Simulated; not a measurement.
A run of the program:

Contents of input.yaml:

```yaml
crystal:
  lattice:
    - [3.593, 0.0, 0.0]
    - [0.0, 3.593, 0.0]
    - [0.0, 0.0, 3.593]
  atoms:
    - { symbol: Ni, position: [0.5, 0.5, 0.0], spin: 2.5 }
    - { symbol: Ni, position: [0.5, 0.0, 0.5], spin: 2.5 }
    - { symbol: Ni, position: [0.0, 0.5, 0.5], spin: 2.5 }
    - { symbol: Mn, position: [0.0, 0.0, 0.0], spin: 5.5 }
hamiltonian:
  xc: pbe
  pseudopotentials: { kind: paw }
magnetization:
  spin_polarized: true
kpoints:
  mp_grid: { grid: [7, 7, 7] }
scf:
  occupations: { method: fermi_dirac, width: 0.05 }
output:
  forces: true
  stress: true
  eigenvalues: true
```

Potentials or basis: built-in PAW.

Run with:

```console
$ dft run input.yaml --threads 2 --pin off --max-ram 5120MiB --backend cpu --events-out ev --progress --plain --runs-dir out
```

Hardware: 2 threads of Arm Neoverse V2, on a shared host.

Task: Estimate the wall time of this run.

Result: It took 5.2 s on 2 threads of Arm Neoverse V2, on a shared host, peak memory 0.43 GiB. Counts: scf iterations 13, plane waves 925, k points 20, bands 50.
